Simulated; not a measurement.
Cs₂PtC₂ from a semilocal functional to hybrids

```xyz
5
Lattice="5.6289 0.0000 0.0000 -2.8145 4.8748 0.0000 0.0000 0.0000 5.2316" Properties=species:S:1:pos:R:3 pbc="T T T"
Cs    0.0000    3.2499    1.4255
Cs    2.8145    1.6249    3.8061
Pt    0.0000    0.0000    0.0000
C     0.0000    0.0000    1.9802
C     0.0000    0.0000    3.2514
```

All runs: unnamed code, plane waves and PAW, scalar-relativistic (no spin–orbit coupling), 4×4×4 k-mesh, Gaussian smearing of 0.05 eV, no spin polarisation. Semilocal reference PBE: gap 1.22 eV, pressure 1.3 GPa. The hybrids carry no U.

Problem. What gap and pressure does PBE0-type hybrid with an exact-exchange fraction taken as 1/ε∞ give at this geometry?

Solution. Gap 2.05 eV, pressure 0.7 GPa.

Problem. And the other functionals?

Solution. 
```csv
functional,gap,pressure (GPa),cutoff (eV),core-seconds
HSE06,1.96 eV,0.4,420,200
HSE06 + D3(BJ),1.96 eV,-1.3,420,200
PBE0-type hybrid with an exact-exchange fraction taken as 1/ε∞,2.05 eV,0.7,420,1100
revPBE0,2.65 eV,1.4,420,200
```

In the PBE0 form, going from an exact-exchange fraction of 0.00 to 0.15 opens the gap by 0.82 eV, or 0.55 eV for each tenth. The dielectric-dependent PBE0 form takes the fraction 0.151 = 1/ε∞, that is ε∞ = 6.6. On shared hosts the hybrid runs at the reference's cutoff took roughly 21 to 110 times the core time of the semilocal one on the same mesh, with some more bands.

Caveats: core times come from shared hosts and scatter; gaps are read on a coarse mesh; in at least one run the atoms feel forces of over 1 eV/Å; stress loosely converged.

Hardware for the timed runs behind this: 4 threads of Arm Neoverse N1. The machines were shared with other jobs. The program was a development build.
